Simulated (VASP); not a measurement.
This VASP 6.6.1 run on ScGa3 needs a look.

The input INCAR:

```
SYSTEM = ScGa3
PREC = Accurate
ENCUT = 500
EDIFF = 1E-6
ISMEAR = 0
SIGMA = 0.1
LREAL = .FALSE.
LASPH = .TRUE.
NELM = 61
ALGO = Normal
ISIF = 2
LWAVE = .FALSE.
LCHARG = .FALSE.
LMAXMIX = 4
GGA = PE
LHFCALC = .TRUE.
AEXX = 0.25
PRECFOCK = Fast
LORBIT = 11
NBANDS = 18
NEDOS = 1001
```

KPOINTS

```
regular mesh
0
G
  1 1 1
  0 0 0
```

Contents of POSCAR:

```
ScGa3
1.0
    4.1156500000      0.0411480000      0.0112290000
    0.0411480000      4.0700200000     -0.0417040000
    0.0112290000     -0.0417040000      4.1003360000
Ga Sc
3 1
Direct
    0.5000000000      0.5000000000      0.0000000000
    0.5000000000      0.0000000000      0.5000000000
    0.0000000000      0.5000000000      0.5000000000
    0.0000000000      0.0000000000      0.0000000000
```

Potentials or basis: VASP PAW PBE potentials, release 54 (Ga, Sc_sv).

Launch:

```bash
$ cat potpaw_PBE.54/Ga/POTCAR potpaw_PBE.54/Sc_sv/POTCAR > POTCAR
$ mpirun -np 1 vasp_std > vasp.out
```

OUTCAR:

```text
SYSTEM = ScGa3
   PREC = Accurate
   ENCUT = 500
   EDIFF = 1E-6
   ISMEAR = 0
   LREAL = .FALSE.
   LASPH = .TRUE.
   NELM = 61
   ISIF = 2
   GGA = PE
   LHFCALC = .TRUE.
   AEXX = 0.25
   PRECFOCK = Fast
   LORBIT = 11

 ion  position               nearest neighbor table
   1  0.500  0.500  0.000-   2 2.86   2 2.86   4 2.87   4 2.87   3 2.90   3 2.90   3 2.91   3 2.91
                             2 2.92   2 2.92   4 2.92   4 2.92
   2  0.500  0.000  0.500-   1 2.86   1 2.86   3 2.87   3 2.87   4 2.90   4 2.90   4 2.91   4 2.91
                             1 2.92   1 2.92   3 2.92   3 2.92
[... 203 lines left out ...]
 -----------------------------------------------------------------------------
  energy-cutoff  :      500.00
  volume of cell :       68.67
      direct lattice vectors                 reciprocal lattice vectors
     4.115650000  0.041148000  0.011229000     0.243001503 -0.002463827 -0.000690533
     0.041148000  4.070020000 -0.041704000    -0.002463827  0.245749628  0.002506236
     0.011229000 -0.041704000  4.100336000    -0.000690533  0.002506236  0.243909834

 POSITION                                       TOTAL-FORCE (eV/Angst)
 -----------------------------------------------------------------------------------
      2.07840      2.05558     -0.01524         0.000000     -0.000000      0.000000
      2.06344     -0.00028      2.05578        -0.000000     -0.000000      0.000000
      0.02619      2.01416      2.02932        -0.000000      0.000000     -0.000000
      0.00000      0.00000      0.00000        -0.000000      0.000000      0.000000
 -----------------------------------------------------------------------------------
    total drift:                               -0.000005     -0.000013     -0.000061

  FREE ENERGIE OF THE ION-ELECTRON SYSTEM (eV)
  ---------------------------------------------------
  free  energy   TOTEN  =       -19.6557208707 eV

  energy  without entropy=      -19.6557208707  energy(sigma->0) =      -19.65572087

 total charge

# of ion       s       p       d       tot
------------------------------------------
    1        1.112   1.301   0.083   2.497
    2        1.107   1.311   0.081   2.499
    3        1.115   1.296   0.084   2.495
    4        2.098   6.249   0.902   9.249
--------------------------------------------------
tot          5.432  10.157   1.150  16.740
```

On the terminal:

```text
POSCAR found type information on POSCAR GaSc
 POSCAR found :  2 types and       4 ions
 scaLAPACK will be used
 LDA part: xc-table for (Slater+PW92), standard interpolation
 POSCAR, INCAR and KPOINTS ok, starting setup
 FFT: planning ... GRIDC
 FFT: planning ... GRID_SOFT
 FFT: planning ... GRID
 WAVECAR not read
 entering main loop
```

Q: How did it end, and where is the flaw?

A: The run converged. The input holds a flaw that was put in on purpose: one k point for a small cell (k = 1 × 1 × 1). The program doesn't stop on it, so the numbers can't be trusted though the run ends normally.

The VASP run behind this (4 atoms in its input) took 15 s on one MPI rank of Intel Xeon Platinum 8488C (Sapphire Rapids). The host was shared with other jobs, which can slow a run.
